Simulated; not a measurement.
**HgBr: levels along high-symmetry lines**

```yaml
crystal:
  lattice:
    - [-2.33000, 2.33000, 5.56000]
    - [2.33000, -2.33000, 5.56000]
    - [2.33000, 2.33000, -5.56000]
  atoms:
    - { symbol: Hg, position: [0.10800, 0.10800, 0.00000] }
    - { symbol: Hg, position: [0.89200, 0.89200, 0.00000] }
    - { symbol: Br, position: [0.35800, 0.35800, 0.00000] }
    - { symbol: Br, position: [0.64200, 0.64200, 0.00000] }
```

Atom numbers follow the list: Hg1, Hg2, Br3, Br4.

The geometry is COD entry 1011070, unchecked; take it as a test cell. It is an old determination, and later ones may differ.

Spin–orbit coupling is left out, though it moves levels of the heavy atoms by tenths of an eV or more.

Computed with an electronic-structure code, DFT, PBE, all-electron LAPW, scalar-relativistic.

Settings: a Γ-centred 7×7×7 k mesh, Fermi–Dirac smearing of 0.02 eV, basis error target 1 meV/atom, no spin polarisation.

Points in fractions of the reciprocal vectors of this cell: Γ (0, 0, 0), X (0, 0, 0.5), P (0.25, 0.25, 0.25), N (0, 0.5, 0), M (0.5, 0.5, -0.5), S (0.294, 0.706, -0.294), S0 (-0.294, 0.294, 0.294). The path joins them by straight lines in the order Γ–X–P–N–Γ–M–S–S0–Γ; legs that retrace an earlier one aren't tabulated. Energies are in eV from the top of the valence band.

List the levels at Γ between -14 and 8 eV.

-13.35, -7.55, -6.31 (×2), -5.47, -5.44, -5.18, -5.11, -4.83 (×2), -4.43, -3.24, -3.15, -2.08, -1.46 (×2), -1.40 (×2), 2.72, 5.99 (×2), 6.20, 7.37, 7.89.

List the levels at M between -14 and 8 eV.

-13.74, -13.62, -7.55, -6.37 (×2), -5.51, -5.41, -5.15, -5.14, -4.80, -4.66 (×2), -3.97, -2.14, -2.11 (×2), -1.27, -0.91 (×2), 2.35, 5.45, 6.62, 6.93 (×2).

List the levels at N between -14 and 8 eV.

-13.80, -13.45, -7.49, -6.41, -6.34, -5.59, -5.49, -5.25, -5.15, -4.82, -4.81, -4.71, -4.23, -3.60, -1.17, -1.14, -0.85, -0.78, -0.01, 2.72, 3.31, 4.93, 5.26, 7.04, 7.08.

What is the band gap?

1.44 eV.

Kohn–Sham gaps of semilocal functionals usually fall short of measured ones.

Cost: the run behind this (4 atoms in its input) took 5.1 min (wall time) on one thread (processor not recorded). The command was `dft run input.yaml --threads 1 --pin off --max-ram 3072MiB --backend cpu --events-out ev --progress --plain --runs-dir out`. The program was a development build.
